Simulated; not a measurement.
These are results of DFT PBE, scalar-relativistic, plane waves, PAW, not measurements. All cells share a 420 eV cutoff and Γ-centred k meshes spaced about 0.3 Å⁻¹ or finer (0.25 for metals, 2π included). No spin polarisation. Cell and atoms relax within the symmetry of the start, first on a coarse mesh.

One candidate of a structure search for CaB6 was a random cell (P4), with a guessed size:

```
Ca B
1.0
     4.16145    0.00000    0.00000
     0.00000    4.16145    0.00000
     0.00000    0.00000    4.45236
Ca B
1 6
Direct
  0.00000 0.00000 0.06039
  0.80081 0.91617 0.45579
  0.19919 0.08383 0.45579
  0.08383 0.80081 0.45579
  0.91617 0.19919 0.45579
  0.00000 0.50000 0.75251
  0.50000 0.00000 0.75251
```

Question: What does it relax into?

Answer: It goes from P4 at 11.0 Å³/atom to P4/mmm at 14.0 Å³/atom. Conventional cell: a = 4.481 Å, c = 4.866 Å. Ca is surrounded by 8 B at 2.72 Å and 8 B at 3.31 Å; B on a site of symmetry m2m has 4 B at 1.63–1.72 Å, 1 B at 2.43 Å and 2 Ca at 2.72 Å; B on a site of symmetry mmm is surrounded by 4 B at 1.63 Å, 8 B at 3.17–3.22 Å and 4 Ca at 3.31 Å.

Space group P4/mmm (No. 123). a = 4.481 Å, b = 4.481 Å, c = 4.866 Å, α = 90.00°, β = 90.00°, γ = 90.00°
```csv
atom,site,symmetry,x,y,z
Ca,1a,4/mmm,0.0000,0.0000,0.0000
B,4k,m.2m,0.8083,0.8083,0.5000
B,2e,mmm.,0.0000,0.5000,0.5000
```

Question: How far does this end lie above the lowest CaB6 cell of the search, and what is that cell?

Answer: It lies 0.69 eV/atom above the lowest cell, into which a cell as deposited in COD also relaxes. Space group Pm-3m (No. 221), cubic, a = 4.148 Å. Ca is surrounded by 24 B at 3.05 Å; B has 5 B at 1.67–1.75 Å, 1 B at 2.47 Å and 4 Ca at 3.05 Å. Counting B atoms around Ca (those within 1.25 times the shortest such distance or 1.15 times the sum of covalent radii; a plus sign parts nearer from farther groups), the guess's end has Ca 8+8 and the lowest cell has Ca 24. The guess's end holds B–B nets (shortest 1.63 Å); the lowest cell holds B–B bonds in all directions (shortest 1.67 Å). The lowest cell has 10.2 Å³/atom and no gap over mesh and band path; the guess's end has none either.

The guess's end is held by its symmetry and can be a saddle point. Forms with larger cells weren't tried and may lie lower. Bands overlap only slightly here, and a semilocal functional can close a small real gap. Some types were kept out of the candidates beforehand, so the set may lack a known form.

Run times: 5 of the runs behind this (PBE cell relaxation; inputs of 7 atoms) needed 8.1 to 30 s of wall time each (median 9.9 s), on one thread of Intel Xeon at 2.3 GHz. Launch command: `dft run input.yaml --threads 1 --pin off --max-ram 2560MiB --backend cpu --events-out ev --progress --plain --runs-dir out`. The hosts were shared with other jobs. The program was a development build.
